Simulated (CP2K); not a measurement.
# Mg3Si (Pmm2) in CP2K: reference runs

Reference runs on Mg3Si: the cell as given and a disturbed copy.

Everything below comes from runs of CP2K 2026.2. Logs are shortened: lines on timing, memory, paths and dates and some standing lists are left out, and cuts for length are marked.

## 1. The structure

The structure is orthorhombic, space group Pmm2 (No. 25). The conventional cell has a = 3.127 Å, b = 4.935 Å, c = 5.196 Å, α = 90.00°, β = 90.00°, γ = 90.00°. Si (site symmetry mm2) has 10 Mg at 2.98 to 3.05 Å and 2 Si at 3.13 Å as nearest neighbours. Mg (site symmetry mm2) is surrounded by 10 Mg at 2.97 to 3.13 Å and 2 Si at 2.98 Å. Around Mg (site symmetry mm2) lie 8 Mg at 2.97 to 3.13 Å and 4 Si at 3.04 Å. Mg (site symmetry mm2) has 4 Si at 3.02 to 3.05 Å and 8 Mg at 3.04 to 3.13 Å as nearest neighbours.

The cell comes from a database or a generator and needn't be the stable form of this composition.

## 2. Single point, PBE

Input file mg3si_scf.inp:

```
&GLOBAL
  PROJECT mg3si_scf
  RUN_TYPE ENERGY_FORCE
  PRINT_LEVEL LOW
&END GLOBAL
&FORCE_EVAL
  METHOD QS
  STRESS_TENSOR ANALYTICAL
  &DFT
    BASIS_SET_FILE_NAME BASIS_MOLOPT_UZH
    POTENTIAL_FILE_NAME POTENTIAL_UZH
    &MGRID
      CUTOFF 1400
      REL_CUTOFF 60
      NGRIDS 4
    &END MGRID
    &QS
      METHOD GPW
      EPS_DEFAULT 1.0E-10
    &END QS
    &KPOINTS
      SCHEME MONKHORST-PACK 9 6 5
      GAMMA_CENTERED T
      SYMMETRY T
      SYMMETRY_BACKEND SPGLIB
    &END KPOINTS
    &SCF
      SCF_GUESS ATOMIC
      EPS_SCF 1.0E-6
      MAX_SCF 100
      ADDED_MOS 14
      CHOLESKY OFF
      EPS_EIGVAL 1.0E-7
      &DIAGONALIZATION ON
        ALGORITHM STANDARD
      &END DIAGONALIZATION
      &MIXING ON
        METHOD BROYDEN_MIXING
        ALPHA 0.4
        BETA 1.5
        NBUFFER 8
      &END MIXING
      &SMEAR ON
        METHOD FERMI_DIRAC
        ELECTRONIC_TEMPERATURE [K] 580.226
      &END SMEAR
    &END SCF
    &XC
      &XC_FUNCTIONAL
        &GGA_X_PBE
        &END GGA_X_PBE
        &GGA_C_PBE
        &END GGA_C_PBE
      &END XC_FUNCTIONAL
    &END XC
    &PRINT
      &KPOINTS ON
      &END KPOINTS
      &MULLIKEN ON
      &END MULLIKEN
      &MO ON
        ENERGIES T
        OCCUPATION_NUMBERS T
        &EACH
          QS_SCF 0
        &END EACH
        ADD_LAST NUMERIC
      &END MO
      &LOWDIN ON
      &END LOWDIN
      &HIRSHFELD ON
        SHAPE_FUNCTION DENSITY
      &END HIRSHFELD
      &E_DENSITY_CUBE ON
        STRIDE 2
      &END E_DENSITY_CUBE
      &V_HARTREE_CUBE ON
        STRIDE 2
      &END V_HARTREE_CUBE
      &ELF_CUBE ON
        STRIDE 2
      &END ELF_CUBE
    &END PRINT
  &END DFT
  &SUBSYS
    &CELL
      ABC 3.1272510000 4.9351920000 5.1963370000
      ALPHA_BETA_GAMMA 90.0000000000 90.0000000000 90.0000000000
      PERIODIC XYZ
    &END CELL
    &COORD
      Si  1.5636255000 0.0000000000 0.8541063237
      Mg  1.5636255000 2.4675960000 4.3721044177
      Mg  0.0000000000 2.4675960000 1.6964793184
      Mg  0.0000000000 0.0000000000 3.4699839402
    &END COORD
    &KIND Si
      BASIS_SET TZVP-MOLOPT-PBE-GTH-q4
      POTENTIAL GTH-PBE-q4
    &END KIND
    &KIND Mg
      BASIS_SET TZVP-MOLOPT-PBE-GTH-q10
      POTENTIAL GTH-PBE-q10
    &END KIND
    &PRINT
      &ATOMIC_COORDINATES ON
      &END ATOMIC_COORDINATES
      &CELL ON
      &END CELL
      &SYMMETRY ON
      &END SYMMETRY
    &END PRINT
  &END SUBSYS
  &PRINT
    &FORCES ON
    &END FORCES
    &STRESS_TENSOR ON
    &END STRESS_TENSOR
  &END PRINT
&END FORCE_EVAL
```

Potentials or basis: POTENTIAL_UZH Si GTH-PBE-q4, Mg GTH-PBE-q10; TZVP-MOLOPT-PBE-GTH basis.

Started as:

```console
$ OMP_NUM_THREADS=1 mpirun -n 3 cp2k.psmp -i mg3si_scf.inp -o mg3si_scf.out
```

mg3si_scf.out:

```text

 CP2K| version string:                                       CP2K version 2026.2
 CP2K| Input file name                                             mg3si_scf.inp

 GLOBAL| Force Environment number                                              1
 GLOBAL| Basis set file name                                    BASIS_MOLOPT_UZH
 GLOBAL| Potential file name                                       POTENTIAL_UZH
 GLOBAL| MM Potential file name                                     MM_POTENTIAL
 GLOBAL| Coordinate file name                                      __STD_INPUT__
 GLOBAL| Method name                                                        CP2K
 GLOBAL| Project name                                                  mg3si_scf
 GLOBAL| Run type                                                   ENERGY_FORCE
 GLOBAL| FFT library                                                       FFTW3
 GLOBAL| Diagonalization library                                       ScaLAPACK
 GLOBAL| Cholesky decomposition library                                ScaLAPACK
 GLOBAL| DGEMM library                                                      BLAS
 GLOBAL| Direct generalized diagonalization requested                          F
 GLOBAL| Matrix multiplication library                                 ScaLAPACK
 GLOBAL| Global print level                                                  LOW
 GLOBAL| Total number of message passing processes                             3
 GLOBAL| Number of threads for this process                                    1
 GLOBAL| CPU model name                                                  UNKNOWN

 CELL| Volume [angstrom^3]:                                            80.198104
 CELL| Vector a [angstrom]:       3.127     0.000     0.000   |a| =     3.127251
 CELL| Vector b [angstrom]:       0.000     4.935     0.000   |b| =     4.935192
 CELL| Vector c [angstrom]:       0.000     0.000     5.196   |c| =     5.196337
 CELL| Angle (b,c), alpha [degree]:                                    90.000000
 CELL| Angle (a,c), beta  [degree]:                                    90.000000
 CELL| Angle (a,b), gamma [degree]:                                    90.000000
 CELL| Numerically orthorhombic:                                             YES
 CELL| Periodicity                                                           XYZ

 CELL_REF| Volume [angstrom^3]:                                        80.198104
 CELL_REF| Vector a [angstrom     3.127     0.000     0.000   |a| =     3.127251
 CELL_REF| Vector b [angstrom     0.000     4.935     0.000   |b| =     4.935192
 CELL_REF| Vector c [angstrom     0.000     0.000     5.196   |c| =     5.196337
 CELL_REF| Angle (b,c), alpha [degree]:                                90.000000
 CELL_REF| Angle (a,c), beta  [degree]:                                90.000000
 CELL_REF| Angle (a,b), gamma [degree]:                                90.000000
 CELL_REF| Numerically orthorhombic:                                         YES
 CELL_REF| Periodicity                                                       XYZ

[... 9 lines left out ...]

  Total number of            - Atomic kinds:                                   2
                             - Atoms:                                          4
                             - Shell sets:                                     4
                             - Shells:                                        25
[... 632 lines left out ...]
 MO|
 MO|  Index      Eigenvalue [a.u.]        Eigenvalue [eV]             Occupation
 MO|      1              -2.571756             -69.981048               2.000000
 MO|      2              -2.570119             -69.936491               2.000000
 MO|      3              -2.561806             -69.710274               2.000000
 MO|      4              -1.351232             -36.768905               2.000000
 MO|      5              -1.350844             -36.758341               2.000000
 MO|      6              -1.350424             -36.746905               2.000000
[... 23 lines left out ...]
 MO|     30               0.814788              22.171504               0.000000
 MO|     31               0.868247              23.626191               0.000000
 MO| Sum:                                                              34.000000
 MO| E(Fermi):            0.229472 a.u.          6.244249 eV

 [... the levels of further k-points ...]

 The electron density is written in Cube    file format to the file:

 mg3si_scf-ELECTRON_DENSITY-1_0.cube

 !-----------------------------------------------------------------------------!
                     Mulliken Population Analysis

 #  Atom  Element  Kind  Atomic population                           Net charge
       1     Si       1          4.360746                             -0.360746
       2     Mg       2         10.008222                             -0.008222
       3     Mg       2          9.832936                              0.167064
       4     Mg       2          9.798096                              0.201904
 # Total charge                             34.000000                  0.000000

 !-----------------------------------------------------------------------------!

 !-----------------------------------------------------------------------------!
                           Hirshfeld Charges

  #Atom  Element  Kind  Ref Charge     Population                    Net charge
      1       Si     1       4.000          4.221                        -0.221
      2       Mg     2      10.000          9.953                         0.047
      3       Mg     2      10.000          9.912                         0.088
      4       Mg     2      10.000          9.913                         0.087

  Total Charge                                                           -0.000
 !-----------------------------------------------------------------------------!

 LOWDIN POPULATION ANALYSIS

 #  Atom  Element  Kind  Atomic population                           Net charge
       1     Si       1          4.727758                             -0.727758
       2     Mg       2          9.870224                              0.129776
       3     Mg       2          9.701473                              0.298527
       4     Mg       2          9.700544                              0.299456
 # Total charge                             34.000000                  0.000000

               ----- ELF is computed on the real space grid -----

 ELF is written in Cube    file format to the file:

 mg3si_scf-ELF_S1-1_0.cube

 ENERGY| Total FORCE_EVAL ( QS ) energy [hartree]           -193.879398704033321

 FORCES| Atomic forces [hartree/bohr]
 FORCES|   Atom     x               y               z               |f|
 FORCES|      1 -2.08578528E-12  1.21817573E-12 -7.85316723E-04   7.85316723E-04
 FORCES|      2 -1.32541374E-08 -1.52974403E-08  2.40510877E-03   2.40510877E-03
 FORCES|      3  1.29913716E-08 -1.40827677E-08 -7.98115130E-03   7.98115130E-03
 FORCES|      4  1.35052434E-08  1.47343051E-08 -6.26035765E-03   6.26035765E-03
 FORCES| Sum     1.32403917E-08 -1.46446847E-08 -1.26217169E-02
 FORCES| Total atomic force                                       1.26217169E-02

 STRESS| Analytical stress tensor [bar]
 STRESS|                        x                   y                   z
 STRESS|      x        3.02292773034E+03   1.96380333570E-03   4.53139212967E-03
 STRESS|      y        1.96380333570E-03   1.46138067710E+04   2.28093247450E-03
 STRESS|      z        4.53139212967E-03   2.28093247450E-03   1.66987730392E+04
 STRESS| 1/3 Trace                                             1.14451691802E+04
 STRESS| Determinant                                           7.37693042145E+11

 STRESS| Eigenvectors and eigenvalues of the analytical stress tensor [bar]
 STRESS|                        1                   2                   3
 STRESS| Eigenvalues   3.02292773034E+03   1.46138067710E+04   1.66987730392E+04
 STRESS|      x           1.000000000000      0.000000169426      0.000000331343
 STRESS|      y          -0.000000169427      0.999999999999      0.000001093990
 STRESS|      z          -0.000000331343     -0.000001093990      0.999999999999
```

It took 22 s on 3 MPI ranks of Arm Neoverse V2, shared host.

The run converged, but a check on its numbers failed (symmetry, net force, bounds or a known fault of this set-up), so they aren't taken as properties of the crystal.

Caveat: the basis of atomic orbitals isn't converged, which shifts pressures, moduli and gaps.

[end of part 1 of 2]
